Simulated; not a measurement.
Runs of the program on YSb. Symmetry: Fm-3m, No. 225, cubic system. The conventional cell has a = 6.190 Å, b = 6.190 Å, c = 6.190 Å, α = 90.00°, β = 90.00°, γ = 90.00°. Sb (site symmetry m-3m) has 6 Y at 3.10 Å as nearest neighbours. Y (site symmetry m-3m) is surrounded by 6 Sb at 3.10 Å.

| level | U | gap on the mesh (eV) | pressure (GPa) |
| --- | --- | --- | --- |
| PBEsol+U | Y d U = 6 eV | 0.74 | (a) |
| PBEsol+U | Y d U = 2 eV | none | 0.5 |
| PBEsol+U | Y d U = 8 eV | 1.53 | 9.4 |
| PBEsol+U | Y d U = 4 eV | none | (b) |
| PBEsol | - | none | -2.1 |

Alike in all rows: task density of states; potentials or basis all-electron LAPW, scalar-relativistic; no spin polarisation; cell as given; k mesh 8 × 8 × 8; cutoff (eV) 182; smearing fermi-dirac 0.05 eV; basis error allowed 0.001 eV/atom.

Question: Fill in the values left out.

Answer: (a) 6.4; (b) 3.4.

Caveats: U is the effective U less J, on atomic orbitals that reach past the spheres (some runs); the U is typed as a test and isn't derived for this compound (some runs); spin-orbit coupling is left out, which moves the levels of the heavy elements (some runs); U without spin polarisation on a metal has little footing (some runs).

A k mesh can miss the band edges, and the runs leave out spin-orbit coupling on Sb, Y.

A gap of «none» marks a metal or a gap under the smearing width.

Time and hardware: 4 timed runs behind this (inputs of 2 atoms) took 3.8 to 5.2 s of wall time each, on one thread of Intel Xeon 6975P-C (Granite Rapids). Launch command: `dft run input.yaml --threads 1 --pin off --max-ram 3072MiB --backend cpu --events-out ev --progress --plain --runs-dir out`. The hosts were shared, so the times are rough. The program was a development build.
